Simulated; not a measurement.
Bands of LiPb

```
CELL_PARAMETERS angstrom
3.52626 0.00000 0.00000
0.00000 3.52626 0.00000
0.00000 0.00000 3.52626
ATOMIC_POSITIONS crystal
Li 0.00000 0.00000 0.00000
Pb 0.50000 0.50000 0.50000
```

Atom numbers follow the list: Li1, Pb2.

The cell is the one relaxed in the Materials Project (mp-2314), not relaxed further here; entries there can be hypothetical.

No spin–orbit coupling, which matters for the heavy atoms here.

All numbers below come from DFT, r2SCAN, all-electron LAPW, scalar-relativistic.

Settings: a Γ-centred 12×12×12 k mesh, Fermi–Dirac smearing of 0.05 eV, basis error target 0.25 meV/atom, no spin polarisation.

Points in fractions of the reciprocal vectors of this cell: Γ (0, 0, 0), X (0, 0.5, 0), M (0.5, 0.5, 0), R (0.5, 0.5, 0.5). The path joins them by straight lines in the order Γ–X–M–Γ–R–X–R–M; legs that retrace an earlier one aren't tabulated. Energies are in eV from the Fermi level.

Q: List the levels at Γ between -20 and 2.5 eV.

A: -17.60 (×2), -17.33 (×3), -11.18, 2.41 (×3).

Q: List the levels at R between -20 and 2.5 eV.

A: -17.52 (×3), -17.18 (×2), -5.87, -0.81 (×3).

Q: List the levels at M between -20 and 2.5 eV.

A: -17.53, -17.47, -17.40 (×2), -17.19, -7.63, -3.05 (×2).

Q: What is the band gap?

A: none: with an odd electron count and no spin polarisation the bands can't all be full, a metal in this set-up (spin order or a larger cell could open a gap).

Run time: the run behind this (2 atoms in its input) took 25 s of wall time on one thread of Arm Neoverse V2, with a peak memory of 0.46 GiB. Launch command: `dft run input.yaml --threads 1 --pin off --max-ram 2048MiB --backend cpu --events-out ev --progress --plain --runs-dir out`. The host was shared, so the time is rough. The program was a development build.
